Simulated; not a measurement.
**MgRh: changes ranked by their effect on the pressure**

```xyz
2
Lattice="3.0869 0.0000 0.0000 0.0000 3.0869 0.0000 0.0000 0.0000 3.0869" Properties=species:S:1:pos:R:3 pbc="T T T"
Mg    0.0000    0.0000    0.0000
Rh    1.5434    1.5434    1.5434
```

Atoms are numbered in the order listed.

Structure from Materials Project entry mp-1172 (possibly hypothetical), not relaxed further.

Spin polarisation is left out, and whether a magnetic state lies lower isn't shown here.

All numbers below come from an electronic-structure code, DFT, r2SCAN, all-electron LAPW, scalar-relativistic.

Sampling and basis: a Γ-centred 12×12×12 k mesh, Fermi–Dirac smearing of 0.05 eV, basis error target 0.25 meV/atom, no spin polarisation.

In this reference run the pressure is 0.4 GPa (positive in compression). Each change below is made alone, on the same k mesh, with fractional coordinates held unless an atom is moved; x, y and z are the Cartesian axes.

(1) Order the changes by the shift of the pressure, most negative first.
A. no relativity
B. volume scaled by 1.025
C. functional pbe
D. functional lda
E. functional pbesol

Results:

(1) D (-5.3 GPa), B (-3.0 GPa), E (-0.9 GPa), A (+3.2 GPa), C (+3.8 GPa).

Timing: 6 timed runs behind this (inputs of 2 atoms) took 22 to 32 s of wall time each (median 26 s), on one thread of Arm Neoverse V1 (where recorded). Some hosts were shared with other jobs. The program was a development build.
